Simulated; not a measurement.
Debugging a supercell folding check of GaCuSe2, space group P4/mmm (the Python package of the program (0.2.0)).

`POSCAR_gacuse2`
```text
GaCuSe2
1.0
   3.77441600    0.00000000    0.00000000
   0.00000000    3.77441600    0.00000000
   0.00000000    0.00000000    5.26589100
Ga Cu Se
1 1 2
Direct
   0.50000000    0.50000000    0.50000000
   0.00000000    0.00000000    0.00000000
   0.00000000    0.00000000    0.50000000
   0.50000000    0.50000000    0.00000000
```

`fold.py`
```python
"""A supercell of GaCuSe2 must give the energy of the small cell."""

import dft as az
from ase.io import read
from tabulate import tabulate

atoms = read("POSCAR_gacuse2", format="vasp")
cell = az.Crystal.from_ase(atoms)

# the mesh shrinks as the cell grows, so that all cells sample the same points
mesh = (4, 4, 4)
rows = []
for repeats in [(1, 1, 1), (1, 1, 2)]:
    model = (
        cell.supercell(*repeats).calculation()
        .pseudopotentials("paw")
        .functional(az.Functional.PBESOL)
        .occupations("fixed")
        .basis(450)
        .kpoints(*(k // n for k, n in zip(mesh, repeats)))
    )
    rep = model.run(threads=1, backend="cpu").report
    n = len(rep["lattice"]["sites"])
    rows.append((repeats, n, rep["free_energy_ev"] / n, rep["fermi_energy_ev"], rep["n_kpoints"], rep["n_symmetry_ops"]))
print(tabulate(rows, headers=["repeats", "atoms", "F/atom eV", "Fermi level eV", "k-points", "symmetry operations"], floatfmt=".4f", tablefmt="github"))
```

```console
$ python fold.py
RunWarning: iter 1: σ=0 fill of 32 bands saw a band overlap (occupied 11.4948 eV > unoccupied 8.9204 eV) — on an unconverged iterate often a transient of an unconverged empty band; one that stands at [...]
RunWarning: a fill by count may have filled part of one level: at k-index 0 the highest filled band, 9.794335 eV, and the lowest empty band, 9.794335 eV, stand 5.329e-15 eV apart, within the solve's [...]
RunWarning: the bands overlap at the fill by count (32 filled at each k-point of a channel): the highest filled level, 11.561686 eV at k-index 8, stands 2.6480 eV over the lowest empty one, 8.913640 [...]
| repeats   |   atoms |   F/atom eV |   Fermi level eV |   k-points |   symmetry operations |
|-----------|---------|-------------|------------------|------------|-----------------------|
| (1, 1, 1) |       4 |  -5295.1844 |          11.5617 |         18 |                    16 |
| (1, 1, 2) |       8 |  -5295.1941 |          11.4322 |         12 |                    32 |
```
(Warnings from the package without file and line, shortened, repeats left out.)

The script ran to its end, but the result can't be trusted. Why?

The fault: fixed occupations, though the bands overlap at this level of theory. The change:

```diff
--- before
+++ after
@@ -17,3 +17,3 @@
         .functional(az.Functional.PBESOL)
-        .occupations("fixed")
+        .occupations("fermi_dirac", width=0.1)
         .basis(450)
```

After the fix:

```console
$ python fold.py
| repeats   |   atoms |   F/atom eV |   Fermi level eV |   k-points |   symmetry operations |
|-----------|---------|-------------|------------------|------------|-----------------------|
| (1, 1, 1) |       4 |  -5295.3303 |          10.5789 |         18 |                    16 |
| (1, 1, 2) |       8 |  -5295.3303 |          10.5789 |         12 |                    32 |
```

What to keep in mind:
- Absolute energies stand on the zero of these potentials, so only differences at equal settings mean something.
- The mesh is modest for a metal, so energies can be off by several to tens of meV an atom and pressures by half a GPa or more; differences at equal mesh fare better.
- The structure comes from a database of computed cells and needn't be a stable or known phase.
- The count of operations in a supercell holds its pure translations too, and an uneven repeat can lower the point group.
- The whole script took 12 s on 1 thread of Arm Neoverse V2, on a shared host, peak memory 0.6 GiB.

(Lines on the test bed's own set-up are left out of the output.)
